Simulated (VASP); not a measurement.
Runs of VASP 6.6.1 on W. The structure is cubic, space group Im-3m (No. 229). Conventional cell: a = 3.165 Å, b = 3.165 Å, c = 3.165 Å, α = 90.00°, β = 90.00°, γ = 90.00°. Around W (site symmetry m-3m) lie 8 W at 2.74 Å. 

| task | cell | gap on the mesh (eV) | pressure (GPa) |
| --- | --- | --- | --- |
| single point | a relaxed cell with its volume scaled by 0.94 | none | 22.3 |
| single point | a relaxed cell with its volume scaled by 0.91 | none | 36.2 |
| relaxation of cell and atoms | relaxed | none | 0.0 |
| single point | a relaxed cell with its volume scaled by 1.09 | none | (a) |
| single point | a relaxed cell with its volume scaled by 1.03 | none | -8.7 |

Alike in all rows: level PBE; potentials or basis VASP PAW PBE potentials, release 64 (W); no spin polarisation; k mesh 18 × 18 × 18; cutoff (eV) 520; smearing gaussian 0.1 eV.

Q: Estimate the missing entries.

A: (a) -22.5.

Caveats: so large a pressure means that the cell lies far from this level's equilibrium, or that cutoff or potentials fall short (some runs); the pressure on the cell as given is tens of GPa (some runs).

A k mesh can miss the band edges, and the runs leave out spin-orbit coupling on W.

A gap of «none» marks a metal or a gap under the smearing width.

Wall-clock times: PBE single point (4 runs), 18 to 30 s each; PBE cell relaxation, 42 s. They ran on one MPI rank of AMD EPYC 7R13 (Zen 3). Launch command: `mpirun -np 1 vasp_std > vasp.out`. This isn't a like-for-like benchmark. The hosts were shared with other jobs, which can slow a run.
